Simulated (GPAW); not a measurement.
Runs of GPAW 26.7.0 on NiO2. The structure is trigonal, space group P-3m1 (No. 164). Conventional cell: a = 2.799 Å, b = 2.799 Å, c = 4.618 Å, α = 90.00°, β = 90.00°, γ = 120.00°. Ni (site symmetry -3m) has 6 O at 1.88 Å as nearest neighbours. Around O (site symmetry 3m) lie 3 Ni at 1.88 Å. The cell comes from a database or a generator and needn't be the stable form of this composition.

| level | potentials or basis | U | cell | k mesh | cutoff (eV) | smearing | maxiter | gap on the mesh (eV) | pressure (GPa) | moment (μB) | largest force (eV/Å) |
| --- | --- | --- | --- | --- | --- | --- | --- | --- | --- | --- | --- |
| LDA | the program's PAW data sets (release 1.2.1) made for this functional, pw | - | as given | 9 × 9 × 5 | 650 | fermi-dirac 0.05 eV | 80 | 1.01 | -12.1 | 0.00 | 0.74 |
| PBEsol+U | PAW data sets generated in the run's folder for this functional, pw | Ni d U = 7 eV | volume scaled by 1.04 | 11 × 11 × 6 | 800 | fermi-dirac 0.05 eV | 150 | (a) | -4.9 | 0.00 | 0.45 |
| RPBE | the program's PAW data sets (release 1.2.1) made for this functional, pw | - | as given | 11 × 11 × 6 | 800 | gaussian 0.05 eV | 150 | (c) | 13.1 | 0.00 | (b) |
| PBEsol | PAW data sets generated in the run's folder for this functional, pw | - | as given | 11 × 11 × 6 | 800 | gaussian 0.02 eV | 150 | 0.92 | -0.9 | 0.00 | 0.20 |
| PBEsol | PAW data sets generated in the run's folder for this functional, pw | - | as given | 11 × 11 × 6 | 800 | gaussian 0.05 eV | 150 | 0.92 | -0.9 | 0.00 | 0.20 |

Alike in all rows: task single point; spin collinear, ferromagnetic start.

Problem. Fill in the values left out.

Solution. (a) 0.17; (b) 0.59; (c) 1.03.

Caveats: the stock nickel data set gives pressures a few GPa off other programs; an odd mesh through Γ misses points on the zone boundary, where band edges often lie; the run has no moments, though such compounds are often magnetic (some runs); a magnetic state may lie lower (some runs); the cutoff is short for stress and forces, so pressures can be off by a GPa or more (some runs).

Wall-clock times with 3 atoms in the input: LDA single point, 82 s; PBEsol+U single point, 2.7 min; PBEsol single point (2 runs), 3.4 min each; RPBE single point, 3.5 min. They ran on one thread of various Arm Neoverse processors. This isn't a like-for-like benchmark. The hosts were shared with other jobs, which can slow a run.
